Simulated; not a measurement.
Formation energy of LaIrSi3

The computed numbers are results of r²SCAN, scalar-relativistic (no spin polarisation) in a plane-wave PAW code at 500 eV, Γ-centred 10×10×10 mesh, 0.05 eV Gaussian smearing; PAW files: the program's generated set soft_2.

The chain of runs began from a cell as deposited in COD, expanded in volume.

Symmetry: I4mm, No. 107, tetragonal system. Conventional cell: a = 4.288 Å, b = 4.288 Å, c = 9.867 Å, α = 90.00°, β = 90.00°, γ = 90.00°. La (site symmetry 4mm) is surrounded by 12 Si at 3.15 to 3.37 Å and 5 Ir at 3.40 Å. Si (site symmetry 2mm) has 2 Ir at 2.39 Å and 2 Si at 2.61 Å as nearest neighbours. Around Si (site symmetry 4mm) lie 1 Ir at 2.39 Å and 4 Si at 2.61 Å. Around Ir (site symmetry 4mm) lie 5 Si at 2.39 Å. (Neighbours are counted to 15 % beyond the shortest distance.)

The elements were computed in their standard states with the same datasets, cutoff and functional. Absolute energies hang on the potentials; compare differences alone.

Energy of the relaxed cell (5 atoms, smearing extrapolated to zero): -20135.067 eV. Elements, in eV/atom: La -6264.678, Si -639.067, Ir -11948.725.

Task: What is the formation energy?

Result: [-20135.067 − (1 × -6264.678 + 3 × -639.067 + 1 × -11948.725)] / 5 = -0.89 eV/atom, or -86 kJ per mole of atoms.

The value is for 0 K, without zero-point energy. A negative value shows stability against the elements alone, not against other compounds or structures.

For elements this heavy, spin–orbit coupling would shift levels and gaps; it isn't included here.

A run of the r2SCAN single point behind this (5 atoms in its input) took 89 s on 4 threads of Arm Neoverse V1, with a peak memory of 1.3 GiB. The command was `dft run input.yaml --threads 4 --pin off --max-ram 8192MiB --backend cpu --events-out ev --progress --plain --runs-dir out`. The host was shared, and the program was a development build.
